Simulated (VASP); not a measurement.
# Te2Pd (P-3m1) in VASP: density of states with PBEsol+D3(BJ)

Aim: the density of states of Te2Pd with PBEsol+D3(BJ).

Everything below comes from runs of VASP 6.6.1. Logs are shortened: lines on timing, memory, paths and dates and some standing lists are left out, and cuts for length are marked.

## (1) The structure

It takes space group P-3m1 (No. 164, trigonal). The conventional cell has a = 4.042 Å, b = 4.042 Å, c = 5.142 Å, α = 90.00°, β = 90.00°, γ = 120.00°. Te (site symmetry 3m) is surrounded by 3 Pd at 2.70 Å. Around Pd (site symmetry -3m) lie 6 Te at 2.70 Å.

## (2) Density of states, PBEsol+D3(BJ)

File POSCAR:

```
Te2Pd                                   
1.0
    4.0420000000      0.0000000000      0.0000000000
   -2.0210000000      3.5004746800      0.0000000000
    0.0000000000      0.0000000000      5.1420000000
  Te              Pd            
     2     1
Direct
     0.3333333300000021    0.6666666699999979    0.2650700734161379
     0.6666666699999979    0.3333333300000021    0.7349299265838619
     0.0000000000000000    0.0000000000000000    0.0000000000000000
```

File INCAR.step1:

```
SYSTEM = Te2Pd
PREC     = Accurate       ! precision mode
ENCUT    = 520            ! plane-wave cutoff, eV
EDIFF    = 1E-7           ! SCF threshold, eV
ISMEAR   = 0              ! smearing method
SIGMA    = 0.1            ! smearing width, eV
LREAL    = .False.        ! projectors in reciprocal space
LASPH    = .True.         ! aspherical terms in the spheres
NELM     = 80             ! most SCF steps
ALGO     = Fast           ! electronic algorithm
ISIF     = 2              ! what is computed and relaxed
LWAVE    = .False.        ! write WAVECAR
LCHARG   = .True.         ! write CHGCAR
LMAXMIX  = 4              ! l up to which the mixer works
GGA      = PS             ! functional
IVDW     = 12             ! dispersion correction
NBANDS   = 18             ! bands
```

File KPOINTS.step1:

```
Automatic mesh
0
Gamma
  12 12 8
  0 0 0
```

File INCAR.step2:

```
SYSTEM = Te2Pd
PREC     = Accurate       ! precision mode
ENCUT    = 520            ! plane-wave cutoff, eV
EDIFF    = 1E-7           ! SCF threshold, eV
ISMEAR   = -5             ! smearing method
SIGMA    = 0.1            ! smearing width, eV
LREAL    = .False.        ! projectors in reciprocal space
LASPH    = .True.         ! aspherical terms in the spheres
NELM     = 80             ! most SCF steps
ALGO     = Fast           ! electronic algorithm
ISIF     = 2              ! what is computed and relaxed
LWAVE    = .False.        ! write WAVECAR
LCHARG   = .False.        ! write CHGCAR
LMAXMIX  = 4              ! l up to which the mixer works
GGA      = PS             ! functional
IVDW     = 12             ! dispersion correction
LORBIT   = 11             ! projections on sites
NBANDS   = 18             ! bands
NEDOS    = 2001           ! points of the DOS
ICHARG   = 11             ! starting density
```

File KPOINTS.step2:

```
Automatic mesh
0
Gamma
  18 18 12
  0 0 0
```

Potentials or basis: VASP PAW PBE potentials, release 64 (Te, Pd).

The run is started by

```sh
$ cat potpaw_PBE.64/Te/POTCAR potpaw_PBE.64/Pd/POTCAR > POTCAR
$ cp INCAR.step1 INCAR
$ cp KPOINTS.step1 KPOINTS
$ mpirun -np 1 vasp_std > vasp.out
$ cp INCAR.step2 INCAR
$ cp KPOINTS.step2 KPOINTS
$ mpirun -np 1 vasp_std > vasp.out
```

OUTCAR:

```text
SYSTEM = Te2Pd
   PREC = Accurate
   ENCUT = 520
   EDIFF = 1E-7
   ISMEAR = -5
   LREAL = .False.
   LASPH = .True.
   NELM = 80
   ISIF = 2
   GGA = PS
   IVDW = 12
   LORBIT = 11
   ICHARG = 11
 IVDW          = 12

 ion  position               nearest neighbor table
   1  0.333  0.667  0.265-   3 2.70   3 2.70   3 2.70   2 3.36   2 3.36   2 3.36   2 3.59   2 3.59
                             2 3.59
   2  0.667  0.333  0.735-   3 2.70   3 2.70   3 2.70   1 3.36   1 3.36   1 3.36   1 3.59   1 3.59
                             1 3.59
   3  0.000  0.000  0.000-   1 2.70   2 2.70   1 2.70   2 2.70   2 2.70   1 2.70

  LATTYP: Found a hexagonal cell.
 ALAT       =     4.0420000000
 C/A-ratio  =     1.2721425037

  Lattice vectors:

 A1 = (   4.0420000000,   0.0000000000,   0.0000000000)
 A2 = (  -2.0210000000,   3.5004746800,   0.0000000000)
 A3 = (   0.0000000000,   0.0000000000,   5.1420000000)

Analysis of symmetry for initial positions (statically):
=====================================================================
 Subroutine PRICEL returns:
 Original cell was already a primitive cell.

 Routine SETGRP: Setting up the symmetry group for a
 hexagonal supercell.

 Subroutine GETGRP returns: Found 12 space group operations
 (whereof 12 operations were pure point group operations)
 out of a pool of 24 trial point group operations.

The static configuration has the point symmetry D_3d.

Analysis of symmetry for dynamics (positions and initial velocities):
=====================================================================
 Subroutine PRICEL returns:
 Original cell was already a primitive cell.

 Routine SETGRP: Setting up the symmetry group for a
 hexagonal supercell.

 Subroutine GETGRP returns: Found 12 space group operations
 (whereof 12 operations were pure point group operations)
 out of a pool of 24 trial point group operations.

The dynamic configuration has the point symmetry D_3d.

 Subroutine INISYM returns: Found 12 space group operations
 (whereof 12 operations are pure point group operations),
 and found     1 'primitive' translations

----------------------------------------------------------------------------------------

                                     Primitive cell

  volume of cell :      72.7537

  direct lattice vectors                    reciprocal lattice vectors
     4.042000000  0.000000000  0.000000000     0.247402276  0.142837771  0.000000000
    -2.021000000  3.500474680  0.000000000     0.000000000  0.285675542  0.000000000
     0.000000000  0.000000000  5.142000000     0.000000000  0.000000000  0.194476857

  length of vectors
     4.042000000  4.041999998  5.142000000     0.285675541  0.285675542  0.194476857

  position of ions in fractional coordinates (direct lattice)
     0.333333330  0.666666670  0.265070073
     0.666666670  0.333333330  0.734929927
     0.000000000  0.000000000  0.000000000

  ion indices of the primitive-cell ions
   primitive index   ion index
                 1           1
                 2           2
                 3           3

----------------------------------------------------------------------------------------

 KPOINTS: Automatic mesh

Automatic generation of k-mesh.
 Grid dimensions read from file:
 generate k-points for:   18   18   12

 Generating k-lattice:

  Cartesian coordinates                     Fractional coordinates (reciprocal lattice)
     0.013744571  0.007935432  0.000000000     0.055555556  0.000000000  0.000000000
     0.000000000  0.015870863  0.000000000     0.000000000  0.055555556  0.000000000
     0.000000000  0.000000000  0.016206405     0.000000000  0.000000000  0.083333333

  Length of vectors
     0.015870863  0.015870863  0.016206405

  Shift w.r.t. Gamma in fractional coordinates (k-lattice)
     0.000000000  0.000000000  0.000000000

 TETIRR: Found   5714 inequivalent tetrahedra from    23328

 Subroutine IBZKPT returns following result:
 ===========================================

 Found    394 irreducible k-points:

 Following reciprocal coordinates:
            Coordinates               Weight
  0.000000  0.000000  0.000000      1.000000
  0.055556  0.000000  0.000000      6.000000
  0.111111  0.000000  0.000000      6.000000
  0.166667  0.000000  0.000000      6.000000
  0.222222 -0.000000  0.000000      6.000000
  0.277778  0.000000  0.000000      6.000000
[... 16 lines left out ...]
  0.333333  0.111111  0.000000     12.000000
  0.388889  0.111111  0.000000     12.000000
 [... further k-points ...]
   k-points           NKPTS =    394   k-points in BZ     NKDIM =    394   number of bands    NBANDS=     18
   number of dos      NEDOS =   2001   number of ions     NIONS =      3
   total plane-waves  NPLWV =  36000
   dimension x,y,z NGX =    30 NGY =   30 NGZ =   40
   dimension x,y,z NGXF=    60 NGYF=   60 NGZF=   80
   ions per type =               2   1
   NGX,Y,Z   is equivalent  to a cutoff of  12.34, 12.34, 12.93 a.u.
   NGXF,Y,Z  is equivalent  to a cutoff of  24.68, 24.68, 25.86 a.u.
 SYSTEM =  Te2Pd
   PREC   = accura    normal or accurate (medium, high low for compatibility)
   ISTART =      0    job   : 0-new  1-cont  2-samecut
   ICHARG =     11    charge: 1-file 2-atom 10-const
   ISPIN  =      1    spin polarized calculation?
   LNONCOLLINEAR =      F non collinear calculations
   LSORBIT =      F    spin-orbit coupling
   LASPH  =      T    aspherical Exc in radial PAW
   ENCUT  =  520.0 eV  38.22 Ry    6.18 a.u.   7.52  7.52  9.56*2*pi/ulx,y,z
   NELM   =     80;   NELMIN=  2; NELMDL=  0     # of ELM steps
   EDIFF  = 0.1E-06   stopping-criterion for ELM
   LREAL  =      F    real-space projection
   EDIFFG = 0.1E-05   stopping-criterion for IOM
   NSW    =      0    number of steps for IOM
   IBRION =     -1    ionic relax: 0-MD 1-quasi-New 2-CG
   NFREE  =      0    steps in history (QN), initial steepest desc. (CG)
   ISIF   =      2    stress and relaxation
   ISYM   =      2    0-nonsym 1-usesym 2-fastsym
   POTIM  = 0.5000    time-step for ionic-motion
   TEBEG  =    0.0;   TEEND  =   0.0 temperature during run
   PSTRESS=    0.0 pullay stress
   NELECT =      22.0000    total number of electrons
   NUPDOWN=      -1.0000    fix difference up-down
   EMIN   =  10.00;   EMAX   =-10.00  energy-range for DOS
   EFERMI =   0.00;   METHOD = LEGACY
   ISMEAR =    -5;   SIGMA  =   0.10  broadening in eV -4-tet -1-fermi 0-gaus
   EFERMI_NEDOS =   21; number of points for ismear=-14 and -15
   IALGO  =     68    algorithm
   IMIX   =      4    mixing-type and parameters
     AMIX     =   0.40;   BMIX     =  1.00
     AMIX_MAG =   1.60;   BMIX_MAG =  1.00
  volume/ion in A,a.u.               =      24.25       163.66
  Fermi-wavevector in a.u.,A,eV,Ry     =   1.098830  2.076488 16.428055  1.207428
  Thomas-Fermi vector in A             =   2.235214
   LORBIT       =     11    0 simple, 1 ext, 2 COOP (PROOUT), +10 PAW based schemes
   GGA     = PS    functional components
   LHFCALC =     F    Hartree Fock is set to
   AEXX    =    0.0000 exact exchange contribution
   IVDW    =    12    specifies the selected vdW correction
   LEPSILON=     F    determine dielectric tensor
   LRPA    =     F    only Hartree local field effects (RPA)
 non-spin polarized calculation
 RMM-DIIS sequential band-by-band and
 Fermi weights with tetrahedron method with Bloechl corrections
  energy-cutoff  :      520.00
  volume of cell :       72.75
 maximum number of plane-waves:      1981

 number of electron      22.0000004 magnetization

 Free energy of the ion-electron system (eV)
  ---------------------------------------------------
  ext. energy  EPLUGINS =         0.00000000
  ---------------------------------------------------
  free energy    TOTEN  =       -14.12391392 eV

  energy without entropy =      -14.12391392  energy(sigma->0) =      -14.12391392

 E-fermi :   8.1709     XC(G=0): -10.6554

 val. band max:        8.2645873276   @ k =   0.0000   0.3333   0.4167
 cond. band min:       8.0990069039   @ k =   0.1667   0.1111   0.5000
 fundamental gap:     -0.1655804237
 Fermi energy:         8.1708900452

 k-point     1 :       0.0000    0.0000    0.0000
  band No.  band energies     occupation
      1      -5.3892      2.00000
      2      -2.0551      2.00000
      3       2.0197      2.00000
      4       3.1089      2.00000
      5       3.1089      2.00000
      6       4.7608      2.00000
[... 10 lines left out ...]
     17      14.5206      0.00000
     18      17.7501      0.00000

 k-point     2 :       0.0556    0.0000    0.0000
  band No.  band energies     occupation
      1      -5.3585      2.00000
      2      -2.0704      2.00000
      3       2.0569      2.00000
      4       3.1243      2.00000
      5       3.1303      2.00000
      6       4.7405      2.00000
[... 10 lines left out ...]
     17      14.5870      0.00000
     18      17.1283      0.00000

 k-point     3 :       0.1111    0.0000    0.0000
  band No.  band energies     occupation
      1      -5.2671      2.00000
      2      -2.1158      2.00000
      3       2.1672      2.00000
      4       3.1693      2.00000
      5       3.1928      2.00000
      6       4.6739      2.00000
[... 10 lines left out ...]
     17      14.7707      0.00000
     18      16.3823      0.00000

 k-point     4 :       0.1667    0.0000    0.0000
  band No.  band energies     occupation
      1      -5.1180      2.00000
      2      -2.1906      2.00000
      3       2.3462      2.00000
      4       3.2412      2.00000
      5       3.2901      2.00000
      6       4.5360      2.00000
[... 375 lines left out ...]
      4       3.2035      2.00000
      5       3.6127      2.00000
      6       3.9741      2.00000
[... 10 lines left out ...]
     17      15.4687      0.00000
     18      16.0664      0.00000

 k-point    23 :       0.3333    0.1111    0.0000
  band No.  band energies     occupation
      1      -4.0323      2.00000
      2      -2.7874      2.00000
      3       2.7429      2.00000
      4       3.3841      2.00000
      5       3.7620      2.00000
      6       4.1080      2.00000
[... 10 lines left out ...]
     17      15.9933      0.00000
     18      16.1720      0.00000

 k-point    24 :       0.3889    0.1111    0.0000
  band No.  band energies     occupation
      1      -3.7714      2.00000
      2      -2.9724      2.00000
      3       2.4796      2.00000
      4       3.4827      2.00000
      5       3.8869      2.00000
      6       4.2320      2.00000
[... 10 lines left out ...]
     17      15.9600      0.00000
     18      17.0470      0.00000

 [... further k-points ...]

------------------------ aborting loop because EDIFF is reached ----------------------------------------

 Edisp (eV)   -1.50057

 E8    (eV) :    -1.0126

  FORCE on cell =-STRESS in cart. coord.  units (eV):
  Direction    XX          YY          ZZ          XY          YZ          ZX
  --------------------------------------------------------------------------------------
  -------------------------------------------------------------------------------------
  Total      -1.93517    -1.93517    -2.17442     0.00000     0.00000     0.00000
  in kB     -42.61628   -42.61628   -47.88494     0.00000     0.00000     0.00000
  external pressure =      -44.37 kB  Pullay stress =        0.00 kB

 VOLUME and BASIS-vectors are now :
 -----------------------------------------------------------------------------
  energy-cutoff  :      520.00
  volume of cell :       72.75
      direct lattice vectors                 reciprocal lattice vectors
     4.042000000  0.000000000  0.000000000     0.247402276  0.142837771  0.000000000
    -2.021000000  3.500474680  0.000000000     0.000000000  0.285675542  0.000000000
     0.000000000  0.000000000  5.142000000     0.000000000  0.000000000  0.194476857

 POSITION                                       TOTAL-FORCE (eV/Angst)
 -----------------------------------------------------------------------------------
     -0.00000      2.33365      1.36299        -0.000000      0.000000     -0.018237
      2.02100      1.16682      3.77901         0.000000      0.000000      0.018237
      0.00000      0.00000      0.00000         0.000000      0.000000      0.000000
 -----------------------------------------------------------------------------------
    total drift:                               -0.000000     -0.000000      0.000000

  FREE ENERGIE OF THE ION-ELECTRON SYSTEM (eV)
  ---------------------------------------------------
  free  energy   TOTEN  =       -15.6244877290 eV

  energy  without entropy=      -15.6244877290  energy(sigma->0) =      -15.62448773

 total charge

# of ion       s       p       d       tot
------------------------------------------
    1        1.406   1.839   0.061   3.305
    2        1.406   1.839   0.061   3.305
    3        0.473   0.564   8.517   9.554
--------------------------------------------------
tot          3.284   4.242   8.638  16.164
```

Wall time 4.8 min (1 thread of Intel Xeon Platinum 8488C (Sapphire Rapids), shared host); peak memory 0.59 GiB.

What came out:

| Property | Result |
| --- | --- |
| Valence electrons inside the program's atomic spheres | Te 3.31; Pd 9.55 |
| Dispersion energy per atom | -0.500 eV |

Levels at points of the mesh, in eV from the Fermi level:
```csv
k point,band 9,band 10,band 11,band 12,band 13,band 14
"(0.00, 0.00, 0.00)",-0.08,-0.08,0.66,0.66,1.88,2.96
"(0.50, 0.00, 0.00)",-3.10,-2.94,-2.39,0.00,2.36,3.88
"(0.00, 0.00, 0.50)",-0.93,-0.93,-0.90,1.90,1.90,4.59
"(0.50, 0.00, 0.50)",-2.87,-1.85,-0.36,0.10,1.31,4.68
```

States per cell in windows of 1 eV (zero at the Fermi level; states under -8 eV left out):
| from (eV) | total | Pd3_d | Te1_p | Te2_p | Pd3_p | Pd3_s | Te1_d |
| --- | --- | --- | --- | --- | --- | --- | --- |
| -8.0 | 0.00 | 0.00 | 0.00 | 0.00 | 0.00 | 0.00 | 0.00 |
| -7.0 | 0.21 | 0.03 | 0.03 | 0.03 | 0.00 | 0.02 | 0.00 |
| -6.0 | 2.77 | 0.74 | 0.36 | 0.36 | 0.05 | 0.12 | 0.00 |
| -5.0 | 3.52 | 1.82 | 0.33 | 0.33 | 0.04 | 0.07 | 0.01 |
| -4.0 | 4.70 | 3.31 | 0.22 | 0.22 | 0.05 | 0.07 | 0.02 |
| -3.0 | 3.44 | 1.75 | 0.31 | 0.31 | 0.12 | 0.09 | 0.01 |
| -2.0 | 2.13 | 0.53 | 0.35 | 0.35 | 0.14 | 0.02 | 0.01 |
| -1.0 | 1.27 | 0.24 | 0.24 | 0.24 | 0.07 | 0.01 | 0.01 |
| 0.0 | 1.61 | 0.39 | 0.28 | 0.28 | 0.05 | 0.02 | 0.01 |
| 1.0 | 1.90 | 0.40 | 0.41 | 0.41 | 0.03 | 0.02 | 0.01 |
| 2.0 | 0.46 | 0.09 | 0.12 | 0.12 | 0.00 | 0.00 | 0.00 |
| 3.0 | 0.17 | 0.01 | 0.01 | 0.01 | 0.01 | 0.02 | 0.01 |
| 4.0 | 1.64 | 0.09 | 0.07 | 0.07 | 0.07 | 0.19 | 0.10 |
| 5.0 | 2.04 | 0.10 | 0.10 | 0.10 | 0.10 | 0.19 | 0.13 |
| 6.0 | 1.72 | 0.06 | 0.06 | 0.06 | 0.18 | 0.05 | 0.14 |
| 7.0 | 2.22 | 0.07 | 0.10 | 0.10 | 0.23 | 0.05 | 0.21 |

Caveat: the PAW data sets were made with another functional, which shifts forces and pressure a little; pairwise dispersion overbinds metals, which lowers pressure and volume; tetrahedron occupations give inexact forces and stress in metals. The run has no spin-orbit coupling, so splittings on Te are missing.
